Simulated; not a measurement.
Input and command of a calculation (plane waves; scalar-relativistic PAW potentials unless the input names others):

```yaml
crystal:
  lattice:
    - [1.2597462304, 0.7273148252, 10.3668212012]
    - [-1.2597462304, 0.7273148252, 10.3668212012]
    - [0.0, -1.4546296504, 10.3668212012]
  atoms:
    - { symbol: C, position: [0.0248251803, 0.0248251803, 0.0248251803] }
    - { symbol: C, position: [0.9751748197, 0.9751748197, 0.9751748197] }
    - { symbol: C, position: [0.1086818836, 0.1086818836, 0.1086818836] }
    - { symbol: C, position: [0.8913181164, 0.8913181164, 0.8913181164] }
    - { symbol: C, position: [0.1583664656, 0.1583664656, 0.1583664656] }
    - { symbol: C, position: [0.8416335344, 0.8416335344, 0.8416335344] }
    - { symbol: C, position: [0.3748589408, 0.3748589408, 0.3748589408] }
    - { symbol: C, position: [0.6251410592, 0.6251410592, 0.6251410592] }
    - { symbol: C, position: [0.4253197623, 0.4253197623, 0.4253197623] }
    - { symbol: C, position: [0.5746802377, 0.5746802377, 0.5746802377] }
  symmetry: { detect: false }
basis:
  ecutwfc: 420
kpoints:
  mp_grid: { grid: [12, 12, 12] }
hamiltonian:
  xc: pbesol
scf:
  occupations: { method: gaussian, width: 0.02 }
output:
  forces: true
  eigenvalues: true
  stress: true
```

```bash
dft run input.yaml --threads 2 --pin off --max-ram 5120MiB --backend cpu --events-out ev --progress --plain --runs-dir out
```

Abridged log:
```
Basis set: ecut = 420 eV, 1121 PW (Γ), FFT grids on a1−a3, a2−a3, a3, exchange–correlation on 36×36×144 points (8 copies of the dense FFT grid, shifted against one another)
Bands: 30, of which v1, the nominal top of the filled ones, is band 20 counted from 1 (19 counted from 0)
Symmetry: 1 space group operations
k-points: 868 of 1728 (time reversal used)
SCF iter   1: F=—  HF=-2466.603283 eV  |F-HF|=—  |Δ(HF+E_count)|=         —  Δρ=6.51e-3  dr2=2.15e-2  ethr=1.77e-3  ⟨swp⟩=6.1  Hψ=122317  notcnv=0  defer=125
SCF iter   2: F=—  HF=-2466.596736 eV  |F-HF|=—  |Δ(HF+E_count)|=   6.55e-3  Δρ=2.52e-3  dr2=2.76e-3  ethr=5.36e-5  ⟨swp⟩=2.7  Hψ=55194  notcnv=0  defer=3081
SCF iter   3: F=—  HF=-2466.596065 eV  |F-HF|=—  |Δ(HF+E_count)|=   6.71e-4  Δρ=4.45e-4  dr2=1.69e-4  ethr=6.90e-6  ⟨swp⟩=2.6  Hψ=43643  notcnv=0  defer=2213
automatic band count: iteration 3 solves 29 bands in place of 30: the levels show a gap, and the empty bands left out lie too high to hold charge; the band table lists the bands solved (type scf.n_extra_bands for more)
SCF iter   4: F=—  HF=-2466.596032 eV  |F-HF|=—  |Δ(HF+E_count)|=   3.31e-5  Δρ=1.47e-4  dr2=3.78e-6  ethr=4.22e-7  ⟨swp⟩=2.1  Hψ=33711  notcnv=0  defer=2213
SCF iter   5: F=—  HF=-2466.596043 eV  |F-HF|=—  |Δ(HF+E_count)|=   1.14e-5  Δρ=1.40e-5  dr2=6.90e-8  ethr=9.44e-9  ⟨swp⟩=2.9  Hψ=41568  notcnv=0  defer=2213
SCF iter   6: F=-2466.596043 eV  HF=-2466.596043 eV  |F-HF|=5.21e-10  |Δ(HF+E_count)|=  5.71e-10  Δρ=3.46e-6  dr2=2.31e-9  ethr=1.72e-10  ⟨swp⟩=6.1  Hψ=97638  notcnv=0
SCF 1 converged in 6 iterations: F = -2466.596043 eV  dr2 = 2.31e-9
SCF converged after 6 iterations
Free energy (F): -2466.596043 eV
Harris-Foulkes:  -2466.596043 eV  (|F-HF|=5.21e-10)
Internal energy: -2466.596043 eV  (E = F + TS)
E sigma→0 (E₀):  -2466.596043 eV
Fermi energy:    15.483154 eV
--- Forces (eV/Å), atoms counted from 1 ---
  atom   1  C     -0.00000036     0.00000018    -0.00464769
  atom   2  C      0.00000059    -0.00000026     0.00464746
  atom   3  C      0.00000000    -0.00000041     0.00493665
  atom   4  C      0.00000037    -0.00000040    -0.00493585
  atom   5  C     -0.00000021    -0.00000041    -0.00108834
  atom   6  C      0.00000023    -0.00000008     0.00108776
  atom   7  C     -0.00000002     0.00000014    -0.00467211
  atom   8  C      0.00000046    -0.00000028     0.00467353
  atom   9  C     -0.00000004    -0.00000012     0.00509528
  atom  10  C      0.00000002    -0.00000024    -0.00509609
--- Stress (GPa, compression-positive) ---
       -6.588444      -0.000001       0.000000
       -0.000001      -6.588443       0.000000
        0.000000      -0.000001      -6.431756
  P = ⅓ Tr σ = -6.5362 GPa (-65.362 kbar)
```

Apart from outputs and empty bands, the input differs from a reference run on usual settings in crystal.symmetry: not typed → {"detect": false}. The reference, at the same geometry (not necessarily relaxed), gave pressure -6.54 GPa, largest force 0.005 eV/Å, gap on the mesh 4.35 eV. This run converged in 6 SCF iterations (reference: 6) with an energy at zero smearing within 0.01 meV/atom of the reference's, pressure -6.54 GPa, largest force 0.005 eV/Å, gap on the mesh 4.35 eV.

The run took 120 s on 2 threads of AMD EPYC 7R43 64-Core Processor (Zen 3), on a shared host, peak memory 1.3 GiB.